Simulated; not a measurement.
Input and command of a plane-wave DFT calculation:

```yaml
crystal:
  lattice:
    - [3.8558284015, -4.0488872835, 0.0]
    - [3.8558284015, 4.0488872835, 0.0]
    - [0.0, 0.0, 3.4624162213]
  atoms:
    - { symbol: Os, position: [0.0, 0.0, 0.0] }
    - { symbol: Cl, position: [0.8106, 0.1894, 0.5] }
    - { symbol: Cl, position: [0.1894, 0.8106, 0.5] }
    - { symbol: Cl, position: [0.2852, 0.2852, 0.0] }
    - { symbol: Cl, position: [0.7148, 0.7148, 0.0] }
basis:
  ecutwfc: 420
kpoints:
  mp_grid: { grid: [6, 6, 10] }
hamiltonian:
  xc: pbe
scf:
  occupations: { method: gaussian, width: 0.01 }
  lower_state_search: "off"
output:
  forces: true
  stress: true
  eigenvalues: true
```

```bash
dft run input.yaml --threads 1 --pin off --max-ram 2560MiB --backend cpu --events-out ev --progress --plain --runs-dir out
```

Processor: Arm Neoverse V2, 1 thread, on a host shared with other jobs.

How long does it run, and how much memory does it take?

About 10 s on 1 thread of Arm Neoverse V2 (shared host), peak memory 0.45 GiB. It solves 27 bands at 78 k points (the mesh reduced by the symmetry that the task leaves, which can be less than the crystal's) with about 2095 plane waves, in 8 SCF iterations.
